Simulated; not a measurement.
# SnAs (Fm-3m): equation of state

How stiff is SnAs (Fm-3m)? Energies and pressures are computed at volumes on both sides of the relaxed cell and fitted.

The COD entry's cell or inner coordinates are ideal or old and differ from later refinements, so a difference from it is no clean test against experiment.

Method: DFT PBE, scalar-relativistic, plane waves, PAW.

1 further run of the same task is left out (it didn't finish). Runs told in other sessions of the task aren't counted.

### 1 The starting structure

Symmetry: Fm-3m, No. 225, cubic system. Conventional cell: a = 5.805 Å, b = 5.805 Å, c = 5.805 Å, α = 90.00°, β = 90.00°, γ = 90.00°. Around Sn (site symmetry m-3m) lie 6 As at 2.90 Å. As (site symmetry m-3m) has 6 Sn at 2.90 Å in its first shell of neighbours.

Structure file:

```cif
data_structure
_symmetry_space_group_name_H-M 'P 1'
_symmetry_Int_Tables_number 1
_cell_length_a 4.1044
_cell_length_b 4.1044
_cell_length_c 4.1044
_cell_angle_alpha 60.000
_cell_angle_beta 60.000
_cell_angle_gamma 60.000
_cell_volume 48.89
loop_
_atom_site_label
_atom_site_type_symbol
_atom_site_fract_x
_atom_site_fract_y
_atom_site_fract_z
_atom_site_occupancy
Sn1 Sn 0.00000 0.00000 0.00000 1
As1 As 0.50000 0.50000 0.50000 1
```

This cell comes from an earlier session at PBE: 24.447 Å³/atom at 0.01 GPa, on a 10×10×10 mesh.

Volume factors to run: 0.980, 1.020, 0.960, 1.040.

### 2 At 0.980 of the relaxed volume

input.yaml

```yaml
crystal:
  lattice:
    - [0.0, 2.8828012059, 2.8828012059]
    - [2.8828012059, 0.0, 2.8828012059]
    - [2.8828012059, 2.8828012059, 0.0]
  atoms:
    - { symbol: Sn, position: [0.0, 0.0, 0.0] }
    - { symbol: As, position: [0.5, 0.5, 0.5] }
basis:
  ecutwfc: 420
  ecutrho_ratio: 4
kpoints:
  mp_grid: { grid: [10, 10, 10] }
hamiltonian:
  xc: pbe
scf:
  occupations: { method: gaussian, width: 0.05 }
output:
  forces: true
  stress: true
  eigenvalues: true
```

Started as:

```
$ dft run input.yaml --threads 4 --pin off --max-ram 7168MiB --backend cpu --events-out ev --progress --plain --runs-dir out
```

Further steps of the session: Scaling the volume by 1.020; Volume × 0.960; Scaling the volume by 1.040.

Before running it: what results should come out? Wanted: V0; B0; B0′; scatter of the fit.

As calculated:

| quantity | value |
| --- | --- |
| V0 | 24.449 Å³/atom |
| B0 | 64 GPa |
| B0′ | 4.9 |
| scatter of the fit | 0.001 meV/atom |

A third-order Birch–Murnaghan fit puts the minimum at 24.45 Å³/atom with a bulk modulus of 64 GPa. One per cent of compression takes about 0.64 GPa. These are values at 0 K without zero-point motion. Spin–orbit coupling is left out, though the cell holds Sn; it can open a gap where p bands cross.

Run times: 5 of the runs behind this (PBE single point; inputs of 2 atoms) needed 0.61 to 3.9 s of wall time each (median 0.63 s), on 4 threads of Arm Neoverse V2. The hosts were shared, so the times are rough. The program was a development build.
